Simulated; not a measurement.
# MgTe: elastic constants, part 3 of 4

Aim: the elastic tensor from the stress of slightly strained cells, and the moduli that follow. Runs: cell and atoms relaxed (PAW); reference run (PAW); cell relaxed at 30 GPa (PAW); at 30 GPa (PAW); strain amplitude 0.08 (PAW).

DFT r²SCAN. Earlier steps stand in the parts before.

**6. At 30 GPa, PAW**

The input, input.yaml:

```yaml
crystal:
  lattice:
    - [0.0, 2.85328927385, 2.85328927385]
    - [2.85328927385, 0.0, 2.85328927385]
    - [2.85328927385, 2.85328927385, 0.0]
  atoms:
    - { symbol: Mg, position: [0.0, 0.0, 0.0] }
    - { symbol: Te, position: [0.25, 0.25, 0.25] }
kpoints:
  mp_grid: { grid: [8, 8, 8] }
scf:
  occupations: { method: fixed }
hamiltonian:
  xc: r2scan
  pseudopotentials: { kind: paw }
elastic:
  mode: relaxed_ion
  stencil: two_point
  amplitude: 0.005
```

Started as:

```
dft run input.yaml --threads 1 --pin off --max-ram 2560MiB --backend cpu --events-out ev --progress --plain --runs-dir out
```

Standard output:

```text
[... 10 set-up lines as earlier in the session ...]
Crystal: 2 atoms, lattice volume = 46.459 Å³
Basis set: ecut = 500 eV, 1243 PW (Γ), exchange–correlation on 120×120×120 points (64 copies of the dense FFT grid, shifted against one another)
Bands: 17, of which v1, the nominal top of the filled ones, is band 13 counted from 1 (12 counted from 0)
[... 1 set-up line as earlier in the session ...]
Space group: F-43m (ITA 216), of the structure as read, at distance tolerance 3.6e-5 Å
k-points: 29 of 512 (time reversal used)
[... 10 set-up lines as earlier in the session ...]
SCF iter   1: F=—  HF=-8921.857493 eV  |F-HF|=—  |Δ(HF+E_count)|=         —  Δρ=5.49e-3  dr2=5.32e-3  dr2_τ=6.31e-3  ethr=1.77e-3  ⟨swp⟩=5.0  Hψ=2292  notcnv=0  defer=51
preconditioner: auto → none  [insulator: Δε(μ)=2.441 eV  Ē_g=11.474 eV  n_scr=14 (ndim 8)  ℏωp=15.4 eV  f_vac=0.022  ε∞_Penn≈2.8]
SCF iter   2: F=—  HF=-8921.909018 eV  |F-HF|=—  |Δ(HF+E_count)|=   5.15e-2  Δρ=2.21e-3  dr2=1.82e-3  dr2_τ=3.70e-5  ethr=2.05e-5  ⟨swp⟩=3.0  Hψ=1232  notcnv=0  defer=52
SCF iter   3: F=—  HF=-8921.909687 eV  |F-HF|=—  |Δ(HF+E_count)|=   6.69e-4  Δρ=5.40e-4  dr2=6.05e-5  dr2_τ=7.22e-6  ethr=6.99e-6  ⟨swp⟩=3.1  Hψ=936  notcnv=0  defer=52
SCF iter   4: F=—  HF=-8921.909745 eV  |F-HF|=—  |Δ(HF+E_count)|=   5.76e-5  Δρ=1.41e-4  dr2=3.84e-6  dr2_τ=1.61e-7  ethr=2.33e-7  ⟨swp⟩=2.0  Hψ=881  notcnv=0  defer=52
SCF iter   5: F=—  HF=-8921.909751 eV  |F-HF|=—  |Δ(HF+E_count)|=   6.27e-6  Δρ=1.38e-5  dr2=1.44e-7  dr2_τ=7.14e-10  ethr=1.48e-8  ⟨swp⟩=2.0  Hψ=609  notcnv=0  defer=14
SCF iter   6: F=—  HF=-8921.909751 eV  |F-HF|=—  |Δ(HF+E_count)|=   1.88e-8  Δρ=5.13e-6  dr2=1.15e-8  dr2_τ=2.03e-10  ethr=5.56e-10  ⟨swp⟩=2.0  Hψ=754  notcnv=0  defer=1
SCF iter   7: F=—  HF=-8921.909751 eV  |F-HF|=—  |Δ(HF+E_count)|=   6.33e-9  Δρ=8.52e-7  dr2=2.45e-10  dr2_τ=3.91e-12  ethr=4.42e-11  ⟨swp⟩=2.0  Hψ=841  notcnv=0  defer=1
SCF iter   8: F=—  HF=-8921.909751 eV  |F-HF|=—  |Δ(HF+E_count)|=  1.29e-10  Δρ=8.07e-8  dr2=2.38e-12  dr2_τ=6.49e-14  ethr=9.42e-13 (applied; sched 1.00e-12)  ⟨swp⟩=2.0  Hψ=869  notcnv=0  defer=1
SCF iter   9: F=-8921.909751 eV  HF=-8921.909751 eV  |F-HF|=1.82e-12  |Δ(HF+E_count)|=  3.64e-12  Δρ=1.15e-8  dr2=7.89e-14  dr2_τ=1.22e-15  ethr=1.00e-12  ⟨swp⟩=5.8  Hψ=2725  notcnv=0
SCF 1 converged in 9 iterations: F = -8921.909751 eV  dr2 = 7.89e-14
[... 2 set-up lines as earlier in the session ...]
iter 1 solved again at ethr=1.00e-12 eV; its pass at ethr=3.10e-3 eV (dr2=1.41e-13 eV) is discarded
SCF iter   1: F=—  HF=-8921.909751 eV  |F-HF|=—  |Δ(HF+E_count)|=         —  Δρ=1.15e-8  dr2=7.83e-14  dr2_τ=1.22e-15  ethr=1.00e-12  ⟨swp⟩=1.8  Hψ=2349  notcnv=0
preconditioner: auto → none  [insulator: Δε(μ)=2.484 eV  Ē_g=11.454 eV  n_scr=14 (ndim 8)  ℏωp=15.4 eV  f_vac=0.024  ε∞_Penn≈2.8]
SCF iter   2: F=-8921.909751 eV  HF=-8921.909751 eV  |F-HF|=3.64e-12  |Δ(HF+E_count)|=  1.82e-12  Δρ=5.05e-9  dr2=9.38e-15  dr2_τ=2.58e-16  ethr=1.00e-12  ⟨swp⟩=5.1  Hψ=1957  notcnv=0
SCF 2 converged in 2 iterations: F = -8921.909751 eV  dr2 = 9.38e-15
Crystal: 2 atoms, lattice volume = 46.226 Å³
Basis set: ecut = 500 eV, 1227 PW (Γ), exchange–correlation on 120×120×120 points (64 copies of the dense FFT grid, shifted against one another)
[... 1 set-up line as earlier in the session ...]
k-points: 59 of 512 (time reversal used)
iter 1 solved again at ethr=1.19e-7 eV; its pass at ethr=3.10e-3 eV (dr2=3.09e-5 eV) is discarded
SCF iter   1: F=—  HF=-8921.865605 eV  |F-HF|=—  |Δ(HF+E_count)|=         —  Δρ=2.46e-4  dr2=3.20e-5  dr2_τ=1.11e-4  ethr=1.19e-7  ⟨swp⟩=3.1  Hψ=5720  notcnv=0  defer=117
preconditioner: auto → none  [insulator: Δε(μ)=2.442 eV  Ē_g=11.479 eV  n_scr=14 (ndim 8)  ℏωp=15.4 eV  f_vac=0.023  ε∞_Penn≈2.8]
SCF iter   2: F=—  HF=-8921.865791 eV  |F-HF|=—  |Δ(HF+E_count)|=   1.86e-4  Δρ=1.38e-4  dr2=8.00e-6  dr2_τ=1.77e-7  ethr=1.19e-7  ⟨swp⟩=2.0  Hψ=1830  notcnv=0  defer=117
SCF iter   3: F=—  HF=-8921.865794 eV  |F-HF|=—  |Δ(HF+E_count)|=   3.78e-6  Δρ=2.48e-5  dr2=2.62e-7  dr2_τ=1.23e-8  ethr=3.08e-8  ⟨swp⟩=2.0  Hψ=1239  notcnv=0  defer=5
SCF iter   4: F=—  HF=-8921.865795 eV  |F-HF|=—  |Δ(HF+E_count)|=   9.59e-7  Δρ=7.23e-6  dr2=1.29e-8  dr2_τ=4.81e-10  ethr=1.01e-9  ⟨swp⟩=2.4  Hψ=1628  notcnv=0
SCF iter   5: F=—  HF=-8921.865795 eV  |F-HF|=—  |Δ(HF+E_count)|=   1.83e-8  Δρ=1.98e-6  dr2=1.53e-9  dr2_τ=3.78e-11  ethr=4.96e-11  ⟨swp⟩=2.0  Hψ=1678  notcnv=0
SCF iter   6: F=—  HF=-8921.865795 eV  |F-HF|=—  |Δ(HF+E_count)|=   1.08e-9  Δρ=2.71e-7  dr2=2.14e-11  dr2_τ=9.35e-13  ethr=5.89e-12  ⟨swp⟩=2.0  Hψ=1515  notcnv=0
SCF iter   7: F=—  HF=-8921.865795 eV  |F-HF|=—  |Δ(HF+E_count)|=  3.27e-11  Δρ=4.59e-8  dr2=4.49e-13  dr2_τ=2.62e-14  ethr=8.22e-14 (applied; sched 1.00e-12)  ⟨swp⟩=2.0  Hψ=1760  notcnv=0
SCF iter   8: F=-8921.865795 eV  HF=-8921.865795 eV  |F-HF|=3.64e-12  |Δ(HF+E_count)|=  3.64e-12  Δρ=5.73e-9  dr2=1.18e-14  dr2_τ=4.08e-16  ethr=1.00e-12  ⟨swp⟩=5.2  Hψ=3902  notcnv=0
SCF 3 converged in 8 iterations: F = -8921.865795 eV  dr2 = 1.18e-14
Crystal: 2 atoms, lattice volume = 46.691 Å³
iter 1 solved again at ethr=2.52e-11 eV; its pass at ethr=3.10e-3 eV (dr2=6.55e-9 eV) is discarded
SCF iter   1: F=—  HF=-8921.952771 eV  |F-HF|=—  |Δ(HF+E_count)|=         —  Δρ=9.18e-6  dr2=4.60e-9  dr2_τ=1.47e-8  ethr=2.52e-11  ⟨swp⟩=3.1  Hψ=5735  notcnv=0  defer=62
preconditioner: auto → none  [insulator: Δε(μ)=2.484 eV  Ē_g=11.430 eV  n_scr=14 (ndim 8)  ℏωp=15.4 eV  f_vac=0.026  ε∞_Penn≈2.8]
SCF iter   2: F=—  HF=-8921.952771 eV  |F-HF|=—  |Δ(HF+E_count)|=   2.94e-7  Δρ=4.68e-6  dr2=1.63e-9  dr2_τ=1.94e-9  ethr=1.77e-11  ⟨swp⟩=2.1  Hψ=1774  notcnv=0  defer=62
SCF iter   3: F=—  HF=-8921.952771 eV  |F-HF|=—  |Δ(HF+E_count)|=   4.93e-8  Δρ=1.42e-6  dr2=1.65e-10  dr2_τ=1.69e-10  ethr=6.27e-12  ⟨swp⟩=2.0  Hψ=1239  notcnv=0  defer=62
SCF iter   4: F=—  HF=-8921.952771 eV  |F-HF|=—  |Δ(HF+E_count)|=   4.89e-9  Δρ=1.60e-7  dr2=1.16e-11  dr2_τ=7.79e-13  ethr=6.34e-13 (applied; sched 1.00e-12)  ⟨swp⟩=2.3  Hψ=1576  notcnv=0  defer=62
SCF iter   5: F=—  HF=-8921.952771 eV  |F-HF|=—  |Δ(HF+E_count)|=    0.00e0  Δρ=8.14e-8  dr2=3.35e-12  dr2_τ=2.59e-13  ethr=4.44e-14 (applied; sched 1.00e-12)  ⟨swp⟩=2.8  Hψ=1690  notcnv=0  defer=62
SCF iter   6: F=—  HF=-8921.952771 eV  |F-HF|=—  |Δ(HF+E_count)|=  3.64e-12  Δρ=1.73e-8  dr2=1.48e-13  dr2_τ=8.82e-15  ethr=1.29e-14 (applied; sched 1.00e-12)  ⟨swp⟩=2.0  Hψ=1239  notcnv=0  defer=62
SCF iter   7: F=-8921.952771 eV  HF=-8921.952771 eV  |F-HF|=3.64e-12  |Δ(HF+E_count)|=    0.00e0  Δρ=4.05e-9  dr2=1.02e-14  dr2_τ=1.93e-16  ethr=1.00e-12  ⟨swp⟩=4.9  Hψ=3369  notcnv=0
SCF 4 converged in 7 iterations: F = -8921.952771 eV  dr2 = 1.02e-14
Crystal: 2 atoms, lattice volume = 46.458 Å³
Basis set: ecut = 500 eV, 1239 PW (Γ), exchange–correlation on 120×120×120 points (64 copies of the dense FFT grid, shifted against one another)
[... 1 set-up line as earlier in the session ...]
k-points: 95 of 512 (time reversal used)
[... 1 set-up line as earlier in the session ...]
iter 1 solved again at ethr=2.33e-5 eV; its pass at ethr=3.10e-3 eV (dr2=6.06e-3 eV) is discarded
SCF iter   1: F=—  HF=-8921.907933 eV  |F-HF|=—  |Δ(HF+E_count)|=         —  Δρ=5.03e-3  dr2=6.00e-3  dr2_τ=6.18e-5  ethr=2.33e-5  ⟨swp⟩=2.0  Hψ=10499  notcnv=0  defer=170
preconditioner: auto → none  [insulator: Δε(μ)=2.468 eV  Ē_g=11.454 eV  n_scr=14 (ndim 8)  ℏωp=15.4 eV  f_vac=0.024  ε∞_Penn≈2.8]
SCF iter   2: F=—  HF=-8921.908761 eV  |F-HF|=—  |Δ(HF+E_count)|=   8.28e-4  Δρ=2.36e-3  dr2=8.87e-4  dr2_τ=3.94e-5  ethr=2.31e-5  ⟨swp⟩=2.3  Hψ=2248  notcnv=0  defer=190
SCF iter   3: F=—  HF=-8921.909284 eV  |F-HF|=—  |Δ(HF+E_count)|=   5.23e-4  Δρ=4.25e-4  dr2=2.38e-5  dr2_τ=3.12e-6  ethr=3.41e-6  ⟨swp⟩=2.0  Hψ=3040  notcnv=0  defer=190
SCF iter   4: F=—  HF=-8921.909307 eV  |F-HF|=—  |Δ(HF+E_count)|=   2.40e-5  Δρ=1.03e-4  dr2=2.16e-6  dr2_τ=2.37e-7  ethr=9.17e-8  ⟨swp⟩=2.0  Hψ=2850  notcnv=0  defer=102
SCF iter   5: F=—  HF=-8921.909310 eV  |F-HF|=—  |Δ(HF+E_count)|=   2.30e-6  Δρ=1.20e-5  dr2=5.54e-8  dr2_τ=3.25e-9  ethr=8.31e-9  ⟨swp⟩=2.0  Hψ=2850  notcnv=0
SCF iter   6: F=—  HF=-8921.909310 eV  |F-HF|=—  |Δ(HF+E_count)|=   2.24e-9  Δρ=3.90e-6  dr2=4.20e-9  dr2_τ=4.71e-10  ethr=2.13e-10  ⟨swp⟩=2.8  Hψ=3063  notcnv=0
SCF iter   7: F=—  HF=-8921.909310 eV  |F-HF|=—  |Δ(HF+E_count)|=  5.09e-10  Δρ=1.07e-6  dr2=3.26e-10  dr2_τ=1.10e-11  ethr=1.62e-11  ⟨swp⟩=2.0  Hψ=2443  notcnv=0
SCF iter   8: F=—  HF=-8921.909310 eV  |F-HF|=—  |Δ(HF+E_count)|=  2.55e-11  Δρ=9.82e-8  dr2=4.70e-12  dr2_τ=4.64e-14  ethr=1.25e-12  ⟨swp⟩=2.0  Hψ=2590  notcnv=0
SCF iter   9: F=—  HF=-8921.909310 eV  |F-HF|=—  |Δ(HF+E_count)|=    0.00e0  Δρ=1.70e-8  dr2=1.14e-13  dr2_τ=7.02e-15  ethr=1.81e-14 (applied; sched 1.00e-12)  ⟨swp⟩=2.0  Hψ=2730  notcnv=0
SCF iter  10: F=-8921.909310 eV  HF=-8921.909310 eV  |F-HF|=3.64e-12  |Δ(HF+E_count)|=    0.00e0  Δρ=3.70e-9  dr2=1.98e-15  dr2_τ=1.29e-16  ethr=1.00e-12  ⟨swp⟩=5.0  Hψ=5788  notcnv=0
SCF 5 converged in 10 iterations: F = -8921.909310 eV  dr2 = 1.98e-15
relax step   1: F+E_penalty+E_count = -8921.90930980 eV  Δ(F+E_penalty+E_count) = +0.000e0 eV  max|allowed force component| = 9.926e-2 eV/Å  Δτ_max = 0.0000 Å  (10 SCF iters, accepted)
iter 1 solved again at ethr=2.00e-7 eV; its pass at ethr=3.10e-3 eV (dr2=5.19e-5 eV) is discarded
SCF iter   1: F=—  HF=-8921.909548 eV  |F-HF|=—  |Δ(HF+E_count)|=         —  Δρ=3.90e-4  dr2=5.40e-5  dr2_τ=3.09e-4  ethr=2.00e-7  ⟨swp⟩=2.0  Hψ=7794  notcnv=0  defer=190
preconditioner: auto → none  [insulator: Δε(μ)=2.451 eV  Ē_g=11.454 eV  n_scr=14 (ndim 8)  ℏωp=15.4 eV  f_vac=0.024  ε∞_Penn≈2.8]
SCF iter   2: F=—  HF=-8921.909724 eV  |F-HF|=—  |Δ(HF+E_count)|=   1.76e-4  Δρ=1.88e-4  dr2=7.84e-6  dr2_τ=4.82e-7  ethr=2.00e-7  ⟨swp⟩=2.0  Hψ=3033  notcnv=0  defer=186
SCF iter   3: F=—  HF=-8921.909728 eV  |F-HF|=—  |Δ(HF+E_count)|=   3.61e-6  Δρ=4.56e-5  dr2=4.80e-7  dr2_τ=6.26e-8  ethr=3.01e-8  ⟨swp⟩=2.0  Hψ=2475  notcnv=0  defer=103
SCF iter   4: F=—  HF=-8921.909727 eV  |F-HF|=—  |Δ(HF+E_count)|=   6.83e-7  Δρ=1.01e-5  dr2=2.64e-8  dr2_τ=3.16e-9  ethr=1.85e-9  ⟨swp⟩=2.0  Hψ=2850  notcnv=0  defer=1
SCF iter   5: F=—  HF=-8921.909727 eV  |F-HF|=—  |Δ(HF+E_count)|=   3.28e-8  Δρ=2.75e-6  dr2=1.58e-9  dr2_τ=5.70e-11  ethr=1.01e-10  ⟨swp⟩=2.0  Hψ=2850  notcnv=0  defer=1
SCF iter   6: F=—  HF=-8921.909727 eV  |F-HF|=—  |Δ(HF+E_count)|=   1.77e-9  Δρ=2.65e-7  dr2=1.82e-11  dr2_τ=1.16e-12  ethr=6.08e-12  ⟨swp⟩=2.0  Hψ=2850  notcnv=0  defer=1
SCF iter   7: F=—  HF=-8921.909727 eV  |F-HF|=—  |Δ(HF+E_count)|=  7.28e-12  Δρ=4.79e-8  dr2=5.47e-13  dr2_τ=5.04e-14  ethr=6.98e-14 (applied; sched 1.00e-12)  ⟨swp⟩=2.0  Hψ=2865  notcnv=0  defer=1
SCF iter   8: F=-8921.909727 eV  HF=-8921.909727 eV  |F-HF|=3.64e-12  |Δ(HF+E_count)|=  1.82e-12  Δρ=1.11e-8  dr2=5.46e-14  dr2_τ=2.15e-15  ethr=1.00e-12  ⟨swp⟩=5.4  Hψ=6459  notcnv=0
SCF 6 converged in 8 iterations: F = -8921.909727 eV  dr2 = 5.46e-14
relax step   2: F+E_penalty+E_count = -8921.90972707 eV  Δ(F+E_penalty+E_count) = -4.173e-4 eV  max|allowed force component| = 9.072e-3 eV/Å  Δτ_max = 0.0046 Å  (8 SCF iters, accepted)
SCF iter   1: F=—  HF=-8921.909730 eV  |F-HF|=—  |Δ(HF+E_count)|=         —  Δρ=3.27e-5  dr2=3.81e-7  dr2_τ=2.17e-6  ethr=1.46e-8  ⟨swp⟩=5.1  Hψ=6440  notcnv=0  defer=190
preconditioner: auto → none  [insulator: Δε(μ)=2.454 eV  Ē_g=11.454 eV  n_scr=14 (ndim 8)  ℏωp=15.4 eV  f_vac=0.024  ε∞_Penn≈2.8]
SCF iter   2: F=—  HF=-8921.909731 eV  |F-HF|=—  |Δ(HF+E_count)|=   1.01e-6  Δρ=1.57e-5  dr2=5.47e-8  dr2_τ=3.41e-9  ethr=1.46e-9  ⟨swp⟩=2.0  Hψ=3440  notcnv=0  defer=11
SCF iter   3: F=—  HF=-8921.909731 eV  |F-HF|=—  |Δ(HF+E_count)|=   2.39e-8  Δρ=3.86e-6  dr2=3.47e-9  dr2_τ=4.37e-10  ethr=2.10e-10  ⟨swp⟩=2.1  Hψ=2482  notcnv=0  defer=11
SCF iter   4: F=—  HF=-8921.909731 eV  |F-HF|=—  |Δ(HF+E_count)|=   3.18e-9  Δρ=8.46e-7  dr2=1.75e-10  dr2_τ=2.18e-11  ethr=1.34e-11  ⟨swp⟩=2.0  Hψ=2850  notcnv=0  defer=10
SCF iter   5: F=—  HF=-8921.909731 eV  |F-HF|=—  |Δ(HF+E_count)|=  2.29e-10  Δρ=2.28e-7  dr2=1.04e-11  dr2_τ=3.56e-13  ethr=6.75e-13 (applied; sched 1.00e-12)  ⟨swp⟩=2.0  Hψ=2850  notcnv=0  defer=10
SCF iter   6: F=—  HF=-8921.909731 eV  |F-HF|=—  |Δ(HF+E_count)|=  1.46e-11  Δρ=2.16e-8  dr2=1.22e-13  dr2_τ=7.79e-15  ethr=4.01e-14 (applied; sched 1.00e-12)  ⟨swp⟩=2.0  Hψ=2850  notcnv=0  defer=10
SCF iter   7: F=-8921.909731 eV  HF=-8921.909731 eV  |F-HF|=3.64e-12  |Δ(HF+E_count)|=  1.82e-12  Δρ=3.29e-9  dr2=2.48e-15  dr2_τ=2.47e-16  ethr=1.00e-12  ⟨swp⟩=5.0  Hψ=5899  notcnv=0
SCF 7 converged in 7 iterations: F = -8921.909731 eV  dr2 = 2.48e-15
relax step   3: F+E_penalty+E_count = -8921.90973058 eV  Δ(F+E_penalty+E_count) = -3.516e-6 eV  max|allowed force component| = 1.312e-6 eV/Å  Δτ_max = 0.0004 Å  (7 SCF iters, accepted)
[... 16 lines left out ...]
relax step   1: F+E_penalty+E_count = -8921.90930980 eV  Δ(F+E_penalty+E_count) = +0.000e0 eV  max|allowed force component| = 9.926e-2 eV/Å  Δτ_max = 0.0000 Å  (10 SCF iters, accepted)
iter 1 solved again at ethr=1.68e-7 eV; its pass at ethr=3.10e-3 eV (dr2=4.36e-5 eV) is discarded
SCF iter   1: F=—  HF=-8921.909580 eV  |F-HF|=—  |Δ(HF+E_count)|=         —  Δρ=3.57e-4  dr2=4.54e-5  dr2_τ=2.59e-4  ethr=1.68e-7  ⟨swp⟩=2.0  Hψ=7787  notcnv=0  defer=190
preconditioner: auto → none  [insulator: Δε(μ)=2.452 eV  Ē_g=11.454 eV  n_scr=14 (ndim 8)  ℏωp=15.4 eV  f_vac=0.024  ε∞_Penn≈2.8]
SCF iter   2: F=—  HF=-8921.909728 eV  |F-HF|=—  |Δ(HF+E_count)|=   1.48e-4  Δρ=1.72e-4  dr2=6.58e-6  dr2_τ=4.05e-7  ethr=1.68e-7  ⟨swp⟩=2.0  Hψ=3029  notcnv=0  defer=185
SCF iter   3: F=—  HF=-8921.909731 eV  |F-HF|=—  |Δ(HF+E_count)|=   3.20e-6  Δρ=4.18e-5  dr2=4.03e-7  dr2_τ=5.26e-8  ethr=2.53e-8  ⟨swp⟩=2.0  Hψ=2479  notcnv=0  defer=84
SCF iter   4: F=—  HF=-8921.909731 eV  |F-HF|=—  |Δ(HF+E_count)|=   3.80e-7  Δρ=9.30e-6  dr2=2.21e-8  dr2_τ=2.66e-9  ethr=1.55e-9  ⟨swp⟩=2.0  Hψ=2850  notcnv=0  defer=1
SCF iter   5: F=—  HF=-8921.909731 eV  |F-HF|=—  |Δ(HF+E_count)|=   2.76e-8  Δρ=2.52e-6  dr2=1.33e-9  dr2_τ=4.78e-11  ethr=8.51e-11  ⟨swp⟩=2.0  Hψ=2850  notcnv=0  defer=1
SCF iter   6: F=—  HF=-8921.909731 eV  |F-HF|=—  |Δ(HF+E_count)|=   1.49e-9  Δρ=2.43e-7  dr2=1.52e-11  dr2_τ=9.77e-13  ethr=5.11e-12  ⟨swp⟩=2.0  Hψ=2850  notcnv=0  defer=1
SCF iter   7: F=—  HF=-8921.909731 eV  |F-HF|=—  |Δ(HF+E_count)|=    0.00e0  Δρ=4.38e-8  dr2=4.57e-13  dr2_τ=4.22e-14  ethr=5.85e-14 (applied; sched 1.00e-12)  ⟨swp⟩=2.0  Hψ=2863  notcnv=0  defer=1
SCF iter   8: F=-8921.909731 eV  HF=-8921.909731 eV  |F-HF|=0.00e0  |Δ(HF+E_count)|=  1.82e-12  Δρ=1.01e-8  dr2=4.54e-14  dr2_τ=1.81e-15  ethr=1.00e-12  ⟨swp⟩=5.3  Hψ=6435  notcnv=0
SCF 10 converged in 8 iterations: F = -8921.909731 eV  dr2 = 4.54e-14
relax step   2: F+E_penalty+E_count = -8921.90973058 eV  Δ(F+E_penalty+E_count) = -4.208e-4 eV  max|allowed force component| = 1.561e-5 eV/Å  Δτ_max = 0.0042 Å  (8 SCF iters, accepted)
iter 1 solved again at ethr=1.00e-12 eV; its pass at ethr=3.10e-3 eV (dr2=4.30e-14 eV) is discarded
SCF iter   1: F=—  HF=-8921.909731 eV  |F-HF|=—  |Δ(HF+E_count)|=         —  Δρ=1.01e-8  dr2=4.53e-14  dr2_τ=1.82e-15  ethr=1.00e-12  ⟨swp⟩=2.1  Hψ=7911  notcnv=0
SCF iter   2: F=-8921.909731 eV  HF=-8921.909731 eV  |F-HF|=1.82e-12  |Δ(HF+E_count)|=  3.64e-12  Δρ=2.69e-9  dr2=1.77e-15  dr2_τ=1.66e-16  ethr=1.00e-12  ⟨swp⟩=5.0  Hψ=6288  notcnv=0
SCF 11 converged in 2 iterations: F = -8921.909731 eV  dr2 = 1.77e-15
SCF converged after 2 iterations
Free energy (F): -8921.909751 eV
Harris-Foulkes:  -8921.909751 eV  (|F-HF|=3.64e-12)
Internal energy: -8921.909751 eV  (E = F + TS)
E sigma→0 (E₀):  -8921.909751 eV
Fermi energy:    8.439539 eV
--- Per-component energies (eV) ---
  E_band       = -588.621415
  E_kinetic    = 264.559395
  E_local      = -2863.983591  (includes V_loc(G=0)·N_el)
  E_nonlocal   = -212.984925
  E_hartree    = 1402.062868
  E_xc         = -146.897311
  E_vxc        = -157.005507  (∫ρ·V_xc dr)
  E_paw        = -4981.842879  (= ΣΔE_a)
  E_vpaw       = -432.704491  (= ΣTr[D̂ρ^β])
  E_aug_tail   = -0.000042  (compensation charges beyond the density's cutoff)
  E_vtau       = 9.372010  (kinetic-family band-sum trace: ∫τ·v_τ [+ j·A + Jᵃ·Aᵃ] dr)
  E_ewald      = -2383.081914
  E_core_change = 0.258647  (= ΣΔE_core)
  E_smearing   = -0.000000  (= −TS)
  E_closure    = 0.000000  (closes the sum)
  Σ components = -8921.909751   (vs F -8921.909751, Δ=0.00e0)
--- Forces (eV/Å), atoms counted from 1 ---
  atom   1  Mg     0.00000000    -0.00000000     0.00000000
  atom   2  Te     0.00000000    -0.00000000    -0.00000000
  max |Σ_I F_I| component: 2.06e-16 eV/Å
--- Stress (GPa, compression-positive) ---
       29.995059      -0.000000      -0.000000
        0.000000      29.995059       0.000000
       -0.000000       0.000000      29.995059
  P = ⅓ Tr σ = 29.9951 GPa (299.951 kbar)
--- Band table (eV; the first three rows and the last of 29) ---
  k-point 0: bands = ["-69.0509", "-34.1690", "-34.1690", "-34.1690", "-27.7301", "-27.7301", "-27.7301", "-27.7034", "-27.7034", "-3.8682", "8.4395", "8.4395", "8.4395", "13.6022", "14.9781", "14.9781", "14.9781"]
  k-point 1: bands = ["-69.0508", "-34.1690", "-34.1690", "-34.1690", "-27.7307", "-27.7299", "-27.7299", "-27.7033", "-27.7033", "-3.7154", "7.4047", "8.3266", "8.3266", "14.0381", "15.2290", "15.2290", "15.3536"]
  k-point 2: bands = ["-69.0508", "-34.1690", "-34.1689", "-34.1689", "-27.7321", "-27.7294", "-27.7294", "-27.7030", "-27.7030", "-3.2980", "5.5894", "8.0838", "8.0838", "13.7307", "15.2493", "15.2493", "16.9105"]
  k-point 28: bands = ["-69.0507", "-34.1693", "-34.1685", "-34.1685", "-27.7340", "-27.7308", "-27.7270", "-27.7035", "-27.7015", "-2.0013", "4.6574", "5.1804", "5.9456", "13.4193", "15.7575", "16.1146", "16.3231"]
--- Elastic constants: 2 strain directions × 2 members + reference (group order 24) ---
  dense FFT box of the reference and of every strained cell: 30×30×30
  strains applied: 11, 23; error gains: componentwise 1.00 (the most a stress slope's error grows in a printed constant), spectral 1.73 (1 for all six strains in a standard setting)
  C = ∂σ_k/∂η_j (tension-positive GPa; Voigt order 11 22 33 23 13 12):
       129.170    145.786    145.786      0.000      0.000      0.000
       145.786    129.170    145.786      0.000     -0.000     -0.000
       145.786    145.786    129.170      0.000      0.000     -0.000
        -0.000      0.000      0.000     -9.096      0.000      0.000
         0.000      0.000      0.000     -0.000     -9.096      0.000
         0.000     -0.000     -0.000      0.000      0.000     -9.096
  reference stress σ⁰ (GPa):    -29.995    -29.995    -29.995     -0.000      0.000      0.000
  C* (energy form; C + prestress term) asymmetry max|C*_kj − C*_jk| = 4.263e-14 GPa — a small one proves nothing (zero by symmetry where the batch's group is 432, −43m or m−3m); a large one is finite-difference/SCF noise where every solve meets its electron count
  moduli (Voigt/Reuss/Hill, GPa): K = 140.25/140.25/140.25   G = -8.78/-8.76/-8.77   E = -26.88   ν = 0.532
  mechanically stable: NO (min eigenvalue of sym C = -16.62 GPa)
  strain η (Voigt 11):  stress-route row diagonal C_11 = 129.17 GPa, energy-path curvature d²(F+E_count+ΔE)/dδ²/Ω₀ = 129.17 GPa
         δ    σ_11 (GPa)             F (eV)   n_scf  n_hpsi   n_pw
    -5.000e-3     -30.6425       -8921.8657954       8   19779   1227   relax 0 steps, max|allowed force component| 7.11e-17 eV/Å
     5.000e-3     -29.3508       -8921.9527709       7   17132   1243   relax 0 steps, max|allowed force component| 4.86e-17 eV/Å
  strain η (Voigt 23):  stress-route row diagonal C_44 = -9.10 GPa, energy-path curvature d²(F+E_count+ΔE)/dδ²/Ω₀ = 5.89 GPa
         δ    σ_23 (GPa)             F (eV)   n_scf  n_hpsi   n_pw
    -5.000e-3       0.0455       -8921.9097306       2   14988   1239   relax 3 steps, max|allowed force component| 1.31e-6 eV/Å
     5.000e-3      -0.0455       -8921.9097306       2   15005   1239   relax 2 steps, max|allowed force component| 1.56e-5 eV/Å
```

Wall time 2.1 min (1 thread of Arm Neoverse V1, shared host); peak memory 0.54 GiB.

C in GPa (Voigt order xx, yy, zz, yz, xz, xy):

```
129.2 145.8 145.8   0.0   0.0   0.0
145.8 129.2 145.8   0.0   0.0   0.0
145.8 145.8 129.2   0.0   0.0   0.0
  0.0   0.0   0.0  -9.1   0.0   0.0
  0.0   0.0   0.0   0.0  -9.1   0.0
  0.0   0.0   0.0   0.0   0.0  -9.1
```

(Part 3 of 4 ends here.)
